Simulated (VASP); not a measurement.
# WO3: phonons with PBE

The system is WO3.

```
CELL_PARAMETERS angstrom
3.80620 0.00000 0.00000
0.00000 3.80620 0.00000
0.00000 0.00000 3.80620
ATOMIC_POSITIONS crystal
W 0.00000 0.00000 0.00000
O 0.50000 0.00000 0.00000
O 0.00000 0.50000 0.00000
O 0.00000 0.00000 0.50000
```

The cell comes from a database or a generator and needn't be the stable form of this composition.

```
Program                : VASP 6.6.1
Task                   : phonons
Functional             : PBE
Potentials or basis    : VASP PAW PBE potentials, release 64 (W_sv, O)
Cutoff                 : 600 eV
k mesh                 : 5 × 5 × 5
Occupations            : gaussian, width 0.02 eV
Spin                   : no spin polarisation
Further INCAR settings : ALGO = Fast; EDIFF = 1e-08; IBRION = 6; POTIM = 0.015; NSW = 1
```

```yaml
Relaxed_volume: 14.08 Å³/atom
Relaxed_cell: a = 3.833 Å, b = 3.833 Å, c = 3.833 Å, α = 90.00°, β = 90.00°, γ = 90.00°
Space_group_after_relaxing_to_0.05_Å: Pm-3m (No. 221)
Highest_phonon_frequency_at_Γ_LO-TO_splitting_left_out: 554 cm⁻¹
Most_unstable_mode: 324i cm⁻¹
```

Step by step:
| step | energy change (eV) | largest force (eV/Å) | pressure (GPa) | volume (Å³) |
| --- | --- | --- | --- | --- |
| 1 | 0.0000 | 0.0000 | 5.20 | 55.14 |
| 2 | 0.0524 | 0.0000 | -8.95 | 58.79 |
| 3 | -0.0190 | 0.0000 | -0.06 | 56.35 |
| 4 | -0.0190 | 0.0000 | 0.04 | 56.33 |
| 5 | -0.0190 | 0.0000 | 0.04 | 56.33 |
| 6 | -0.0190 | 0.0000 | 0.04 | 56.33 |
| 7 | -0.0190 | 0.0000 | 0.03 | 56.33 |
| 8 | -0.0190 | 0.0000 | 0.03 | 56.33 |
| 9 | -0.0190 | 0.0000 | 0.03 | 56.33 |
| 10 | -0.0190 | 0.0000 | 0.03 | 56.33 |
| 11 | -0.0190 | 0.0000 | 0.03 | 56.33 |
| 12 | -0.0190 | 0.0000 | 0.03 | 56.33 |
| 13 | -0.0190 | 0.0000 | 0.03 | 56.33 |
| 14 | -0.0190 | 0.0000 | 0.03 | 56.33 |
| 15 | -0.0190 | 0.0000 | 0.03 | 56.33 |
| 16 | -0.0190 | 0.0000 | 0.02 | 56.33 |

Final structure:
```
W O
1.0
     3.83338    0.00000    0.00000
     0.00000    3.83338    0.00000
     0.00000    0.00000    3.83338
W O
1 3
Direct
  0.00000 0.00000 0.00000
  0.50000 0.00000 0.00000
  0.00000 0.50000 0.00000
  0.00000 0.00000 0.50000
```

Phonon frequencies in cm⁻¹ (negative: imaginary):
| q point | frequencies |
| --- | --- |
| (0.000, 0.000, 0.000) | -324 -324 -324 1 1 1 203 203 203 554 554 554 |

Wall time 3.7 min on 1 thread of Intel(R) Xeon(R) Platinum 8259CL CPU @ 2.50GHz (Skylake/Cascade Lake), on a shared host, peak memory 0.22 GiB.

Caveat: some modes are imaginary. The run has no spin-orbit coupling, so splittings on W are missing.
